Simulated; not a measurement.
# Structure relaxation of H4BrN

Theory: DFT PBEsol, scalar-relativistic, plane waves, PAW.

The start is a database structure of H4BrN, space group P-43m (No. 215).

The final relaxation ran on this input, with the default PAW datasets:

```yaml
crystal:
  lattice:
    - [3.9753321668, 0.0, 0.0]
    - [0.0, 3.9753321668, 0.0]
    - [0.0, 0.0, 3.9753321668]
  atoms:
    - { symbol: H, position: [0.1519930538, 0.1519930538, 0.1519930538] }
    - { symbol: H, position: [0.1519930538, 0.8480069462, 0.8480069462] }
    - { symbol: H, position: [0.8480069462, 0.8480069462, 0.1519930538] }
    - { symbol: H, position: [0.8480069462, 0.1519930538, 0.8480069462] }
    - { symbol: Br, position: [0.5, 0.5, 0.5] }
    - { symbol: "N", position: [0.0, 0.0, 0.0] }
basis:
  ecutwfc: 420
kpoints:
  mp_grid: { grid: [6, 6, 6] }
hamiltonian:
  xc: pbesol
scf:
  occupations: { method: gaussian, width: 0.02 }
output:
  forces: true
  stress: true
  eigenvalues: true
relax:
  adjacent_minimum: "off"
  f_tol: 0.01
  max_steps: 80
  cell: { stress_tol: 0.05 }
```

Launched as:

```bash
dft run input.yaml --threads 1 --pin off --max-ram 2560MiB --backend cpu --events-out ev --progress --plain --runs-dir out
```

It took 7 s on 1 thread of Arm Neoverse V2, on a shared host, peak memory 0.3 GiB.

End of the output:

```
SCF converged after 4 iterations
Free energy (F): -3181.041826 eV
Harris-Foulkes:  -3181.041826 eV  (|F-HF|=0.00e0)
Internal energy: -3181.041826 eV  (E = F + TS)
E sigma→0 (E₀):  -3181.041826 eV
Fermi energy:    3.263538 eV
--- Per-component energies (eV) ---
  E_band       = -90.497987
  E_kinetic    = 318.860606
  E_local      = -621.206739  (includes V_loc(G=0)·N_el)
  E_nonlocal   = 123.129985
  E_hartree    = 173.647774
  E_xc         = -355.202890
  E_vxc        = -224.190556  (∫ρ·V_xc dr)
  E_paw        = -2328.227838  (= ΣΔE_a)
  E_vpaw       = -34.382317  (= ΣTr[D̂ρ^β])
  E_aug_tail   = -0.004592  (compensation charges beyond the density's cutoff)
  E_ewald      = -492.158501
  E_core_change = 0.120369  (= ΣΔE_core)
  E_smearing   =  0.000000  (= −TS)
  E_closure    = 0.000000  (closes the sum)
  Σ components = -3181.041826   (vs F -3181.041826, Δ=0.00e0)
--- Forces (eV/Å), atoms counted from 1 ---
  atom   1  H     -0.00028229    -0.00028229    -0.00028229
  atom   2  H     -0.00028229     0.00028229     0.00028229
  atom   3  H      0.00028229     0.00028229    -0.00028229
  atom   4  H      0.00028229    -0.00028229     0.00028229
  atom   5  Br     0.00000000     0.00000000     0.00000000
  atom   6  N      0.00000000     0.00000000     0.00000000
  max |Σ_I F_I| component: 3.43e-17 eV/Å
--- Stress (GPa, compression-positive) ---
       -0.015715       0.000000       0.000000
        0.000000      -0.015715       0.000000
        0.000000       0.000000      -0.015715
  P = ⅓ Tr σ = -0.0157 GPa (-0.157 kbar)
--- Relaxed structure (3 steps of the walk, 3 accepted, 1 SCFs on fresh bases) ---
  F+E_penalty+E_count = -3181.04182556 eV   max|allowed force component| = 2.823e-4 eV/Å   (the final SCF, on the basis selected at the relaxed cell)
  cell:  # Å, volume = 62.4881 Å³
    - [3.968250, 0.000000, 0.000000]
    - [0.000000, 3.968250, 0.000000]
    - [0.000000, 0.000000, 3.968250]
  atoms:
    - { symbol: H, position: [0.152353, 0.152353, 0.152353] }
    - { symbol: H, position: [0.152353, 0.847647, 0.847647] }
    - { symbol: H, position: [0.847647, 0.847647, 0.152353] }
    - { symbol: H, position: [0.847647, 0.152353, 0.847647] }
    - { symbol: Br, position: [0.5, 0.5, 0.5] }
    - { symbol: N, position: [0.000000, 0.000000, 0.000000] }
```

Total energies depend on the potentials used, so only differences within one code and one set of settings carry meaning.

The result has space group P-43m (No. 215). H is coordinated by 1 N at 1.05 Å; Br is coordinated by 4 H at 2.39 Å; N has 4 H at 1.05 Å.

Against the elements it lies at -0.610 eV/atom. Energies over the elements count from the elements' standard structures at the same level (H₂, N₂ as molecules), with no empirical corrections.

Weakly bound directions are ill-defined at this level, which has no dispersion term.

A later test with randomly moved atoms came back to it.